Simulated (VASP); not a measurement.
Set up this calculation in VASP 6.6.1, as the native input.

```yaml
Task: single point
Functional: PBEsol
Potentials_or_basis: VASP PAW PBE potentials, release 64 (Li_sv, H, F)
Cutoff: 520 eV
k_mesh: 9 × 9 × 9
Occupations: gaussian, width 0.05 eV
Spin: no spin polarisation
Dipole_correction: no
Further_INCAR_settings: ALGO = Normal; EDIFF = 1e-06; NBANDS = 17
```

The structure of LiHF2 lies in POSCAR:

```
LiHF2
1.0
    1.4669835874      0.8469633691      4.3666887241
   -1.4669835874      0.8469633691      4.3666887241
    0.0000000000     -1.6939267382      4.3666887241
Li H F
1 1 2
Direct
    0.0000000000      0.0000000000      0.0000000000
    0.3361298440      0.3361298440      0.6903364259
    0.4133018800      0.4133018800      0.4133018800
    0.5866981200      0.5866981200      0.5866981200
```

The cell comes from a database or a generator and needn't be the stable form of this composition.

The cell isn't the ideal one: atom 2 (H) moved by (-0.600, -0.600) A along y and z.

The input as run:

INCAR

```
PREC     = Accurate       # precision mode
ENCUT    = 520            # plane-wave cutoff, eV
EDIFF    = 1E-6           # SCF threshold, eV
ISMEAR   = 0              # smearing method
SIGMA    = 0.05           # smearing width, eV
LREAL    = F              # projectors in reciprocal space
LASPH    = T              # aspherical terms in the spheres
NELM     = 100            # most SCF steps
ALGO     = Normal         # electronic algorithm
ISIF     = 2              # what is computed and relaxed
LWAVE    = F              # write WAVECAR
LCHARG   = F              # write CHGCAR
GGA      = PS             # functional
NBANDS   = 17             # bands
```

KPOINTS

```
Automatic mesh
0
Gamma
  9 9 9
```

Potentials or basis: VASP PAW PBE potentials, release 64 (Li_sv, H, F).

The run is started by

```sh
$ cat potpaw_PBE.64/Li_sv/POTCAR potpaw_PBE.64/H/POTCAR potpaw_PBE.64/F/POTCAR > POTCAR
$ mpirun -np 1 vasp_std > vasp.out
```

Results of the run:

| Property | Result |
| --- | --- |
| Largest force | 14.962 eV/Å |
| Band gap on the k mesh | 5.24 eV, indirect (least direct gap 5.26 eV) |

Caveat: the PAW data sets were made with another functional, which shifts forces and pressure a little; an odd mesh through Γ misses points on the zone boundary, where band edges often lie.

Run time: 2.1 min on 1 thread of Intel(R) Xeon(R) Platinum 8488C (Sapphire Rapids) (shared host), peak memory 0.26 GiB.
